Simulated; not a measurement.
The calculation used DFT PBE, scalar-relativistic, plane waves, PAW. Settings: cutoff 420 eV, Γ-centred meshes spaced at most about 0.3 Å⁻¹, and about 0.25 Å⁻¹ or finer for metals (2π included), Gaussian smearing. Spin is collinear.

These are static total energies at zero pressure.

Two relaxed structures of Fe2N:

A. (parallel moments up to 1.2 μB)

```
CELL_PARAMETERS angstrom
0.00000 2.39939 2.39939
2.39939 0.00000 2.39939
2.39939 2.39939 0.00000
ATOMIC_POSITIONS crystal
Fe 0.25000 0.25000 0.25000
Fe 0.75000 0.75000 0.75000
N 0.00000 0.00000 0.00000
```

B. (parallel moments up to 2.3 μB)

```
CELL_PARAMETERS angstrom
-1.26395 1.26395 4.42197
1.26395 -1.26395 4.42197
1.26395 1.26395 -4.42197
ATOMIC_POSITIONS crystal
Fe 0.63595 0.63595 0.00000
Fe 0.36405 0.36405 0.00000
N 0.00000 0.00000 0.00000
```

**Question.** Which form is favoured at zero pressure, and by what margin per atom?

**Answer.** B is lower, by 50 meV/atom. A has the anti-fluorite type, space group Fm-3m (No. 225), 9.2 Å³/atom and no gap on its mesh; B has space group I4/mmm (No. 139), 9.4 Å³/atom and no gap. Even the lower one lies +0.47 eV/atom against the reference forms of the elements (uncorrected), so neither is stable at this level. In A, Fe is surrounded by 4 N at 2.08 Å and 6 Fe at 2.40 Å; N is surrounded by 8 Fe at 2.08 Å. In B, Fe is surrounded by 4 N at 2.15 Å, 5 Fe at 2.40–2.53 Å and 4 Fe at 2.70 Å; N has 8 Fe at 2.15 Å and 4 N at 2.53 Å. Both come from invented guesses. The lowest form computed isn't among them: it has space group P-31m (No. 162), 9.3 Å³/atom, is reached from a cell as deposited in COD and lies 0.49 eV/atom below the best shown.

The magnetic state reached may not be the lowest. Cells relaxed within their symmetry can be saddle points. Some candidate types were left out of the draw beforehand, so a known form may be missing.
